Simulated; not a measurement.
# YbI2 (P-3m1): further runs, part 2 of 2

Earlier steps stand in the parts before.

## (3) Single point, PBEsol, collinear spin, ferromagnetic start, 43.11 Å³/atom (volume scaled by 0.96)

input.yaml

```yaml
crystal:
  lattice:
    - [4.4349380146, 0.0, 0.0]
    - [-2.2174690073, 3.8407689848, 0.0]
    - [0.0, 0.0, 7.593005302]
  atoms:
    - { symbol: Yb, position: [0.0, 0.0, 0.0], spin: 1.0 }
    - { symbol: I, position: [0.6666666667, 0.3333333333, 0.230881] }
    - { symbol: I, position: [0.3333333333, 0.6666666667, 0.769119] }
hamiltonian:
  xc: pbesol
  pseudopotentials: { kind: paw }
magnetization:
  spin_polarized: true
kpoints:
  mp_grid: { grid: [7, 7, 4] }
scf:
  occupations: { method: fermi_dirac, width: 0.05 }
output:
  forces: true
  stress: true
  eigenvalues: true
```

Potentials or basis: built-in PAW.

Launch:

```bash
dft run input.yaml --threads 2 --pin off --max-ram 5632MiB --backend cpu --events-out ev --progress --plain --runs-dir out
```

It took 15 s on 2 threads of Intel Xeon at 2.70GHz, shared host; peak memory 0.57 GiB.

The run converged. Its results:

| Quantity | Value |
| --- | --- |
| Free energy | -28545.5714 eV |
| Pressure | -0.5 GPa |
| Largest force | 0.003 eV/Å |
| Band gap on the k mesh | 0.84 eV, indirect (least direct gap 0.88 eV) |
| Net moment | 0.00 μB per cell |
| Absolute moment | 0.00 μB per cell |

Caveat: odd divisions of the mesh miss points on the zone boundary, where band edges often lie, so the gap on the mesh can be too wide; spin-orbit coupling is left out, which moves the levels of the heavy elements; this functional lacks dispersion, which binds the layers, so the pressure and a relaxed spacing across them are unreliable; without U or exact exchange the f levels are misplaced, which can shift volumes; the PAW data sets come from PBE, with cores solved anew for the run's functional, which leaves a small shift of forces and pressure; the starting moments weren't kept.

## (4) Single point, PBEsol, collinear spin, ferromagnetic start, 44.01 Å³/atom (volume scaled by 0.98)

input.yaml, as its differences from that of step 3:

```diff
@@ -2,5 +2,5 @@
   lattice:
-    - [4.4349380146, 0.0, 0.0]
-    - [-2.2174690073, 3.8407689848, 0.0]
-    - [0.0, 0.0, 7.593005302]
+    - [4.4655247605, 0.0, 0.0]
+    - [-2.2327623803, 3.8672578838, 0.0]
+    - [0.0, 0.0, 7.6453725106]
   atoms:
```

Launch:

```bash
dft run input.yaml --threads 2 --pin off --max-ram 5632MiB --backend cpu --events-out ev --progress --plain --runs-dir out
```

Run time: 19 s. Hardware: 2 threads of Intel Xeon at 2.70GHz, shared host; peak memory 0.57 GiB.

Results (log left out):

* Free energy: -28545.5599 eV
* Pressure: -0.9 GPa
* Largest force: 0.100 eV/Å
* Band gap on the k mesh: 0.88 eV, indirect (least direct gap 0.91 eV)
* Net moment: 0.00 μB per cell
* Absolute moment: 0.00 μB per cell

Caveat: odd divisions of the mesh miss points on the zone boundary, where band edges often lie, so the gap on the mesh can be too wide; spin-orbit coupling is left out, which moves the levels of the heavy elements; this functional lacks dispersion, which binds the layers, so the pressure and a relaxed spacing across them are unreliable; without U or exact exchange the f levels are misplaced, which can shift volumes; the PAW data sets come from PBE, with cores solved anew for the run's functional, which leaves a small shift of forces and pressure; the starting moments weren't kept.

## (5) Single point, PBEsol, collinear spin, ferromagnetic start, 44.91 Å³/atom

input.yaml, as its differences from that of step 4:

```diff
@@ -2,5 +2,5 @@
   lattice:
-    - [4.4655247605, 0.0, 0.0]
-    - [-2.2327623803, 3.8672578838, 0.0]
-    - [0.0, 0.0, 7.6453725106]
+    - [4.4956981404, 0.0, 0.0]
+    - [-2.2478490702, 3.8933887973, 0.0]
+    - [0.0, 0.0, 7.697032]
   atoms:
@@ -22 +22,5 @@
   eigenvalues: true
+  write_density: true
+  write_potential: true
+  elf: true
+  volumetric_format: npy
```

Launch:

```bash
dft run input.yaml --threads 2 --pin off --max-ram 5632MiB --backend cpu --events-out ev --progress --plain --runs-dir out
```

Run time: 20 s. Hardware: 2 threads of Intel Xeon at 2.70GHz, shared host; peak memory 0.59 GiB.

It converged, with:

```
Free energy            : -28545.5418 eV
Pressure               : -1.3 GPa
Largest force          : 0.190 eV/Å
Band gap on the k mesh : 0.91 eV, indirect (least direct gap 0.94 eV)
Net moment             : 0.00 μB per cell
Absolute moment        : 0.00 μB per cell
```

Caveat: odd divisions of the mesh miss points on the zone boundary, where band edges often lie, so the gap on the mesh can be too wide; spin-orbit coupling is left out, which moves the levels of the heavy elements; this functional lacks dispersion, which binds the layers, so the pressure and a relaxed spacing across them are unreliable; without U or exact exchange the f levels are misplaced, which can shift volumes; the PAW data sets come from PBE, with cores solved anew for the run's functional, which leaves a small shift of forces and pressure; the starting moments weren't kept.

## (6) Single point, PBEsol, collinear spin, ferromagnetic start, 45.81 Å³/atom (volume scaled by 1.02)

input.yaml, as its differences from that of step 5:

```diff
@@ -2,5 +2,5 @@
   lattice:
-    - [4.4956981404, 0.0, 0.0]
-    - [-2.2478490702, 3.8933887973, 0.0]
-    - [0.0, 0.0, 7.697032]
+    - [4.5254718435, 0.0, 0.0]
+    - [-2.2627359217, 3.9191735805, 0.0]
+    - [0.0, 0.0, 7.7480072074]
   atoms:
@@ -22,5 +22 @@
   eigenvalues: true
-  write_density: true
-  write_potential: true
-  elf: true
-  volumetric_format: npy
```

Potentials or basis: built-in PAW.

Launch:

```bash
dft run input.yaml --threads 2 --pin off --max-ram 5632MiB --backend cpu --events-out ev --progress --plain --runs-dir out
```

Wall time 18 s (2 threads of Intel Xeon at 2.70GHz, shared host); peak memory 0.59 GiB.

Results (log left out):

```
Free energy            : -28545.5177 eV
Pressure               : -1.6 GPa
Largest force          : 0.272 eV/Å
Band gap on the k mesh : 0.95 eV, indirect (least direct gap 0.98 eV)
Net moment             : 0.00 μB per cell
Absolute moment        : 0.00 μB per cell
```

Caveat: odd divisions of the mesh miss points on the zone boundary, where band edges often lie, so the gap on the mesh can be too wide; spin-orbit coupling is left out, which moves the levels of the heavy elements; this functional lacks dispersion, which binds the layers, so the pressure and a relaxed spacing across them are unreliable; without U or exact exchange the f levels are misplaced, which can shift volumes; the PAW data sets come from PBE, with cores solved anew for the run's functional, which leaves a small shift of forces and pressure; the starting moments weren't kept.

## (7) Single point, PBEsol, collinear spin, ferromagnetic start, 46.70 Å³/atom (volume scaled by 1.04)

input.yaml, as its differences from that of step 6:

```diff
@@ -2,5 +2,5 @@
   lattice:
-    - [4.5254718435, 0.0, 0.0]
-    - [-2.2627359217, 3.9191735805, 0.0]
-    - [0.0, 0.0, 7.7480072074]
+    - [4.5548588477, 0.0, 0.0]
+    - [-2.2774294238, 3.9446234727, 0.0]
+    - [0.0, 0.0, 7.7983203523]
   atoms:
```

Launch:

```bash
dft run input.yaml --threads 2 --pin off --max-ram 5632MiB --backend cpu --events-out ev --progress --plain --runs-dir out
```

Wall time 17 s (2 threads of Intel Xeon at 2.70GHz, shared host); peak memory 0.59 GiB.

The run converged. Its results:

* Free energy: -28545.4885 eV
* Pressure: -1.9 GPa
* Largest force: 0.349 eV/Å
* Band gap on the k mesh: 0.97 eV, direct
* Net moment: 0.00 μB per cell
* Absolute moment: 0.00 μB per cell

Caveat: odd divisions of the mesh miss points on the zone boundary, where band edges often lie, so the gap on the mesh can be too wide; spin-orbit coupling is left out, which moves the levels of the heavy elements; this functional lacks dispersion, which binds the layers, so the pressure and a relaxed spacing across them are unreliable; without U or exact exchange the f levels are misplaced, which can shift volumes; the PAW data sets come from PBE, with cores solved anew for the run's functional, which leaves a small shift of forces and pressure; the starting moments weren't kept.

## (8) Single point, PBEsol, collinear spin, ferromagnetic start, 47.60 Å³/atom (volume scaled by 1.06)

input.yaml, as its differences from that of step 7:

```diff
@@ -2,5 +2,5 @@
   lattice:
-    - [4.5548588477, 0.0, 0.0]
-    - [-2.2774294238, 3.9446234727, 0.0]
-    - [0.0, 0.0, 7.7983203523]
+    - [4.5838714697, 0.0, 0.0]
+    - [-2.2919357348, 3.9697491404, 0.0]
+    - [0.0, 0.0, 7.8479925218]
   atoms:
```

Launch:

```bash
dft run input.yaml --threads 2 --pin off --max-ram 5632MiB --backend cpu --events-out ev --progress --plain --runs-dir out
```

It took 15 s on 2 threads of Intel Xeon at 2.70GHz, shared host; peak memory 0.59 GiB.

Results (log left out):

```yaml
Free_energy: -28545.4546 eV
Pressure: -2.1 GPa
Largest_force: 0.419 eV/Å
Band_gap_on_the_k_mesh: 0.93 eV, direct
Net_moment: 0.00 μB per cell
Absolute_moment: 0.00 μB per cell
```

Caveat: odd divisions of the mesh miss points on the zone boundary, where band edges often lie, so the gap on the mesh can be too wide; spin-orbit coupling is left out, which moves the levels of the heavy elements; this functional lacks dispersion, which binds the layers, so the pressure and a relaxed spacing across them are unreliable; without U or exact exchange the f levels are misplaced, which can shift volumes; the PAW data sets come from PBE, with cores solved anew for the run's functional, which leaves a small shift of forces and pressure; the starting moments weren't kept.

## (9) Equation of state, PBEsol, collinear spin, ferromagnetic start

Potentials or basis: built-in PAW.

This step only gathers the single runs of the series.

Results:

```
Equilibrium volume                        : 42.20 Å³/atom (rough: see the caveat)
Bulk modulus at fixed shape and positions : 23 GPa (rough)
```

Energy against volume, from the lowest point:
```
volume (Å³/atom)  energy (meV/atom)
          42.214               0.00
          43.112               1.37
          44.010               5.22
          44.908              11.26
          45.807              19.27
          46.705              29.02
          47.603              40.32
```

Caveat: the minimum lies near or beyond the end of the volumes run; the cell was scaled at fixed shape and fractional positions, which overstates the stiffness of a crystal with free parameters, most of all of layers and chains; spin-orbit coupling is left out, which moves the levels of the heavy elements; this functional lacks dispersion, which binds the layers, so the pressure and a relaxed spacing across them are unreliable; without U or exact exchange the f levels are misplaced, which can shift volumes. The state reached can hang on the start; a lower one may exist.
